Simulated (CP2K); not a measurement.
# W2C (P-3m1) in CP2K: equation of state, part 2 of 2

CP2K 2026.2.

## 6. Single point, PBE, 13.24 Å³/atom (volume scaled by 1.04)

Contents of w2c_eos.inp:

```
&GLOBAL
  PROJECT w2c_eos
  RUN_TYPE ENERGY_FORCE
  PRINT_LEVEL LOW
&END GLOBAL
&FORCE_EVAL
  METHOD QS
  STRESS_TENSOR ANALYTICAL
  &DFT
    BASIS_SET_FILE_NAME BASIS_MOLOPT_UZH
    POTENTIAL_FILE_NAME POTENTIAL_UZH
    WFN_RESTART_FILE_NAME previous-RESTART.kp
    &MGRID
      CUTOFF 450
      REL_CUTOFF 60
      NGRIDS 4
    &END MGRID
    &QS
      METHOD GPW
      EPS_DEFAULT 1.0E-10
    &END QS
    &KPOINTS
      SCHEME MONKHORST-PACK 10 10 6
      GAMMA_CENTERED T
      SYMMETRY T
      SYMMETRY_BACKEND SPGLIB
    &END KPOINTS
    &SCF
      SCF_GUESS RESTART
      EPS_SCF 1.0E-6
      MAX_SCF 100
      ADDED_MOS 18
      CHOLESKY OFF
      EPS_EIGVAL 1.0E-7
      &DIAGONALIZATION ON
        ALGORITHM STANDARD
      &END DIAGONALIZATION
      &MIXING ON
        METHOD BROYDEN_MIXING
        ALPHA 0.4
        BETA 1.5
        NBUFFER 8
      &END MIXING
      &SMEAR ON
        METHOD FERMI_DIRAC
        ELECTRONIC_TEMPERATURE [K] 580.226
      &END SMEAR
    &END SCF
    &XC
      &XC_FUNCTIONAL
        &GGA_X_PBE
        &END GGA_X_PBE
        &GGA_C_PBE
        &END GGA_C_PBE
      &END XC_FUNCTIONAL
    &END XC
    &PRINT
      &KPOINTS ON
      &END KPOINTS
      &MULLIKEN ON
      &END MULLIKEN
      &MO ON
        ENERGIES T
        OCCUPATION_NUMBERS T
        &EACH
          QS_SCF 0
        &END EACH
        ADD_LAST NUMERIC
      &END MO
    &END PRINT
  &END DFT
  &SUBSYS
    &CELL
      ABC 3.1104456123 3.1104456123 4.7399933233
      ALPHA_BETA_GAMMA 90.0000000000 90.0000000000 120.0000000012
      PERIODIC XYZ
    &END CELL
    &COORD
      W   1.5552228063 0.8979083057 1.2023893663
      W   -0.0000000002 1.7958166116 3.5376039570
      C   0.0000000000 0.0000000000 0.0000000000
    &END COORD
    &KIND W
      BASIS_SET TZVP-MOLOPT-PBE-GTH-q14
      POTENTIAL GTH-PBE-q14
    &END KIND
    &KIND C
      BASIS_SET TZVP-MOLOPT-PBE-GTH-q4
      POTENTIAL GTH-PBE-q4
    &END KIND
    &PRINT
      &ATOMIC_COORDINATES ON
      &END ATOMIC_COORDINATES
      &CELL ON
      &END CELL
    &END PRINT
  &END SUBSYS
  &PRINT
    &FORCES ON
    &END FORCES
    &STRESS_TENSOR ON
    &END STRESS_TENSOR
  &END PRINT
&END FORCE_EVAL
```

Potentials or basis: POTENTIAL_UZH W GTH-PBE-q14, C GTH-PBE-q4; TZVP-MOLOPT-PBE-GTH basis.

Started as:

```
OMP_NUM_THREADS=1 cp2k.psmp -i w2c_eos.inp -o w2c_eos.out
```

w2c_eos.out:

```text

 CP2K| version string:                                       CP2K version 2026.2
 CP2K| Input file name                                               w2c_eos.inp

 GLOBAL| Force Environment number                                              1
 GLOBAL| Basis set file name                                    BASIS_MOLOPT_UZH
 GLOBAL| Potential file name                                       POTENTIAL_UZH
 GLOBAL| MM Potential file name                                     MM_POTENTIAL
 GLOBAL| Coordinate file name                                      __STD_INPUT__
 GLOBAL| Method name                                                        CP2K
 GLOBAL| Project name                                                    w2c_eos
 GLOBAL| Run type                                                   ENERGY_FORCE
 GLOBAL| FFT library                                                       FFTW3
[... 6 lines left out ...]
 GLOBAL| Total number of message passing processes                             1
 GLOBAL| Number of threads for this process                                    1
 GLOBAL| CPU model name                                                  UNKNOWN

 CELL| Volume [angstrom^3]:                                            39.714910
 CELL| Vector a [angstrom]:       3.110     0.000     0.000   |a| =     3.110446
 CELL| Vector b [angstrom]:      -1.555     2.694     0.000   |b| =     3.110446
 CELL| Vector c [angstrom]:       0.000     0.000     4.740   |c| =     4.739993
 CELL| Angle (b,c), alpha [degree]:                                    90.000000
 CELL| Angle (a,c), beta  [degree]:                                    90.000000
 CELL| Angle (a,b), gamma [degree]:                                   120.000000
 CELL| Numerically orthorhombic:                                              NO
 CELL| Periodicity                                                           XYZ

 CELL_REF| Volume [angstrom^3]:                                        39.714910
 CELL_REF| Vector a [angstrom     3.110     0.000     0.000   |a| =     3.110446
 CELL_REF| Vector b [angstrom    -1.555     2.694     0.000   |b| =     3.110446
 CELL_REF| Vector c [angstrom     0.000     0.000     4.740   |c| =     4.739993
 CELL_REF| Angle (b,c), alpha [degree]:                                90.000000
 CELL_REF| Angle (a,c), beta  [degree]:                                90.000000
 CELL_REF| Angle (a,b), gamma [degree]:                               120.000000
 CELL_REF| Numerically orthorhombic:                                          NO
 CELL_REF| Periodicity                                                       XYZ
[... 10 lines left out ...]

  Total number of            - Atomic kinds:                                   2
[... 126 lines left out ...]
  Total charge density on r-space grids:        0.0000047613
  Total charge density g-space grids:           0.0000047613

  Overlap energy of the core charge distribution:               0.00000001241866
  Self energy of the core charge distribution:               -217.98736561509037
  Core Hamiltonian energy:                                     48.23449084276046
  Hartree energy:                                              44.86927819737718
  Exchange-correlation energy:                                -17.10872936594783
  Electronic entropic energy:                                  -0.00071743829908
  Fermi energy:                                                 0.54807474379078

  Total energy:                                              -141.99304336658622
  Total energy (extrapolated to T->0):                       -141.99268464743668

 MO| EIGENVALUES AND OCCUPATION NUMBERS FOR K POINT 1
 MO|
 MO|  Index      Eigenvalue [a.u.]        Eigenvalue [eV]             Occupation
 MO|      1              -2.193699             -59.693597               2.000000
 MO|      2              -2.193455             -59.686937               2.000000
 MO|      3              -0.903485             -24.585091               2.000000
 MO|      4              -0.901228             -24.523672               2.000000
 MO|      5              -0.895847             -24.377234               2.000000
 MO|      6              -0.891545             -24.260161               2.000000
[... 546 lines left out ...]
 MO|     33               1.350591              36.751445               0.000000
 MO|     34               1.406164              38.263673               0.000000
 MO| Sum:                                                              32.000000
 MO| E(Fermi):            0.548075 a.u.         14.913872 eV

 [... the levels of further k-points ...]

 !-----------------------------------------------------------------------------!
                     Mulliken Population Analysis

 #  Atom  Element  Kind  Atomic population                           Net charge
       1     W        1         13.991714                              0.008286
       2     W        1         13.991735                              0.008265
       3     C        2          4.016551                             -0.016551
 # Total charge                             32.000000                  0.000000

 !-----------------------------------------------------------------------------!

 ENERGY| Total FORCE_EVAL ( QS ) energy [hartree]           -141.993047752463553

 FORCES| Atomic forces [hartree/bohr]
 FORCES|   Atom     x               y               z               |f|
 FORCES|      1  3.12695846E-09  1.42366069E-08 -6.38934064E-03   6.38934064E-03
 FORCES|      2 -3.55490016E-09 -1.28988835E-08  6.38933615E-03   6.38933615E-03
 FORCES|      3  4.05021725E-10 -1.29762320E-09  3.49675100E-09   3.75168443E-09
 FORCES| Sum    -2.29199762E-11  4.01001587E-11 -9.93350072E-10
 FORCES| Total atomic force                                       9.94423307E-10

 STRESS| Analytical stress tensor [bar]
 STRESS|                        x                   y                   z
 STRESS|      x       -1.56664325651E+05  -6.85524712170E-02   2.21138342553E-02
 STRESS|      y       -6.85524712170E-02  -1.56663624853E+05   3.56006236787E-01
 STRESS|      z        2.21138342553E-02   3.56006236787E-01  -1.52790131250E+05
 STRESS| 1/3 Trace                                            -1.55372693918E+05
 STRESS| Determinant                                          -3.75002003975E+15

 STRESS| Eigenvectors and eigenvalues of the analytical stress tensor [bar]
 STRESS|                        1                   2                   3
 STRESS| Eigenvalues  -1.56664332295E+05  -1.56663618242E+05  -1.52790131217E+05
 STRESS|      x           0.995337800028     -0.096450317793      0.000005706356
 STRESS|      y           0.096450316865      0.995337795891      0.000091908204
 STRESS|      z          -0.000014544328     -0.000090929330      0.999999995760
```

It took 1.7 min on 1 thread of Arm Neoverse V1, shared host; peak memory 0.42 GiB.

What came out:

```yaml
Free_energy: -3863.8273 eV
Pressure: -15.5 GPa
Largest_force: 0.329 eV/Å
Band_gap_on_the_k_mesh: none (metal or under the smearing width)
Mulliken_charges: W +0.01; C -0.02 e
```

Caveat: Mulliken charges move with the basis; the basis of atomic orbitals isn't converged, which shifts pressures, moduli and gaps.

## 7. Single point, PBE, 11.97 Å³/atom (volume scaled by 0.94)

Edit w2c_eos.inp of step 6 so:

```diff
@@ -73,4 +73,4 @@
     &CELL
-      ABC 3.1104456123 3.1104456123 4.7399933233
-      ALPHA_BETA_GAMMA 90.0000000000 90.0000000000 120.0000000012
+      ABC 3.0073740640 3.0073740640 4.5829230794
+      ALPHA_BETA_GAMMA 90.0000000000 90.0000000000 120.0000000001
       PERIODIC XYZ
@@ -78,4 +78,4 @@
     &COORD
-      W   1.5552228063 0.8979083057 1.2023893663
-      W   -0.0000000002 1.7958166116 3.5376039570
+      W   1.5036870322 0.8681541126 1.1625455146
+      W   -0.0000000002 1.7363082255 3.4203775648
       C   0.0000000000 0.0000000000 0.0000000000
```

Started as:

```
OMP_NUM_THREADS=1 cp2k.psmp -i w2c_eos.inp -o w2c_eos.out
```

It took 2.2 min on 1 thread of Arm Neoverse V1, shared host; peak memory 0.43 GiB.

Results (log left out):

| Property | Result |
| --- | --- |
| Free energy | -3863.8261 eV |
| Pressure | 18.7 GPa |
| Largest force | 0.559 eV/Å |
| Band gap on the k mesh | none (metal or under the smearing width) |
| Mulliken charges | W -0.03; C +0.05 e |

Caveat: Mulliken charges move with the basis; the basis of atomic orbitals isn't converged, which shifts pressures, moduli and gaps.

## 8. Single point, PBE, 13.49 Å³/atom (volume scaled by 1.06)

Edit w2c_eos.inp of step 7 so:

```diff
@@ -73,4 +73,4 @@
     &CELL
-      ABC 3.0073740640 3.0073740640 4.5829230794
-      ALPHA_BETA_GAMMA 90.0000000000 90.0000000000 120.0000000001
+      ABC 3.1302579020 3.1302579020 4.7701851776
+      ALPHA_BETA_GAMMA 90.0000000000 90.0000000000 120.0000000003
       PERIODIC XYZ
@@ -78,4 +78,4 @@
     &COORD
-      W   1.5036870322 0.8681541126 1.1625455146
-      W   -0.0000000002 1.7363082255 3.4203775648
+      W   1.5651289512 0.9036276211 1.2100481038
+      W   -0.0000000002 1.8072552424 3.5601370738
       C   0.0000000000 0.0000000000 0.0000000000
```

Started as:

```
OMP_NUM_THREADS=1 cp2k.psmp -i w2c_eos.inp -o w2c_eos.out
```

Run time: 1.9 min. Hardware: 1 thread of Arm Neoverse V1, shared host; peak memory 0.42 GiB.

The run converged. Its results:

* Free energy: -3863.7414 eV
* Pressure: -20.4 GPa
* Largest force: 0.467 eV/Å
* Band gap on the k mesh: none (metal or under the smearing width)
* Mulliken charges: W +0.02; C -0.03 e

Caveat: Mulliken charges move with the basis; the basis of atomic orbitals isn't converged, which shifts pressures, moduli and gaps.

## 9. Equation of state, PBE

Potentials or basis: POTENTIAL_UZH W GTH-PBE-q14, C GTH-PBE-q4; TZVP-MOLOPT-PBE-GTH basis.

No new run: the results of the series are fitted here.

Results:

```yaml
Equilibrium_volume: 12.58 Å³/atom
Bulk_modulus_at_fixed_shape_and_positions: 338 GPa
Pressure_derivative_of_the_bulk_modulus: 4.3
```

Energy against volume, from the lowest point:
| volume (Å³/atom) | energy (meV/atom) |
| --- | --- |
| 11.965 | 33.20 |
| 12.220 | 10.28 |
| 12.475 | 0.00 |
| 12.729 | 1.08 |
| 12.984 | 12.35 |
| 13.238 | 32.79 |
| 13.493 | 61.43 |

Caveat: the cell was scaled at fixed shape and fractional positions, which overstates the stiffness of a crystal with free parameters, most of all of layers and chains; the basis of atomic orbitals isn't converged, which shifts pressures, moduli and gaps. The run has no spin-orbit coupling, so splittings on W are missing.
